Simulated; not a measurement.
CrClO:

```
CELL_PARAMETERS angstrom
3.19008 0.00000 0.00000
0.00000 3.86656 0.00000
0.00000 0.00000 7.95246
ATOMIC_POSITIONS crystal
Cr 0.50000 0.50000 0.89396
Cr 0.00000 0.00000 0.10604
Cl 0.50000 0.00000 0.31858
Cl 0.00000 0.50000 0.68142
O 0.00000 0.50000 0.05218
O 0.50000 0.00000 0.94782
```

The cell is a database's computed one.

```yaml
Program: an electronic-structure code
Task: relaxation of cell and atoms
Functional: PBEsol
Potentials_or_basis: built-in PAW
Cutoff: "420 eV (not typed: the program's choice for these potentials)"
k_mesh: 8 × 7 × 4
Occupations: fermi-dirac, width 0.05 eV
Spin: collinear spin, ferromagnetic start
Starting_moments: "[3.0, 3.0, 0.0, 0.0, 0.0, 0.0] μB"
```

At the start: volume 16.35 Å³/atom.

**Question.** How do energy, volume and symmetry change on relaxing?

**Answer.** It ends after 8 steps and the volume is 16.38 Å³/atom (+0.2 %); space group Pmmn (No. 59, to 0.05 Å); moment 6.00 μB per cell.

Step by step:
```csv
step,energy change (eV),largest force (eV/Å),volume (Å³)
1,0.0000,0.2473,98.09
2,-0.0191,0.0677,97.59
3,-0.0222,0.0132,97.55
4,-0.0219,0.0032,97.71
5,-0.0217,0.0032,97.71
6,-0.0211,0.0034,98.10
7,-0.0207,0.0002,98.29
8,-0.0219,0.0002,98.29
```

Final structure:
```yaml
crystal:
  lattice:
    - [3.16077, 0.00000, 0.00000]
    - [0.00000, 3.83321, 0.00000]
    - [0.00000, 0.00000, 8.11226]
  atoms:
    - { symbol: Cr, position: [0.50000, 0.50000, 0.89634] }
    - { symbol: Cr, position: [0.00000, 0.00000, 0.10366] }
    - { symbol: Cl, position: [0.50000, 0.00000, 0.31062] }
    - { symbol: Cl, position: [0.00000, 0.50000, 0.68938] }
    - { symbol: O, position: [0.00000, 0.50000, 0.05033] }
    - { symbol: O, position: [0.50000, 0.00000, 0.94967] }
```

Caveat: the plane-wave basis is chosen anew once the cell has moved, so the energies of steps on either side of that aren't comparable; the pressure holds a Pulay correction of +0.3 GPa for the finite cutoff; this functional lacks dispersion, which binds the layers, so the pressure and a relaxed spacing across them are unreliable; only a ferromagnetic start was run, and an antiferromagnetic order may lie lower in energy; the PAW data sets come from PBE, with cores solved anew for the run's functional, which leaves a small shift of forces and pressure.

Time and hardware: the PBEsol cell relaxation behind this (6 atoms in its input) took 1.7 min (wall time) on 2 threads of AMD EPYC 7R43 (Zen 3), with a peak memory of 0.64 GiB. Command: `dft run input.yaml --threads 2 --pin off --max-ram 5632MiB --backend cpu --events-out ev --progress --plain --runs-dir out`. The host was shared, so the time is rough. The program was a development build.
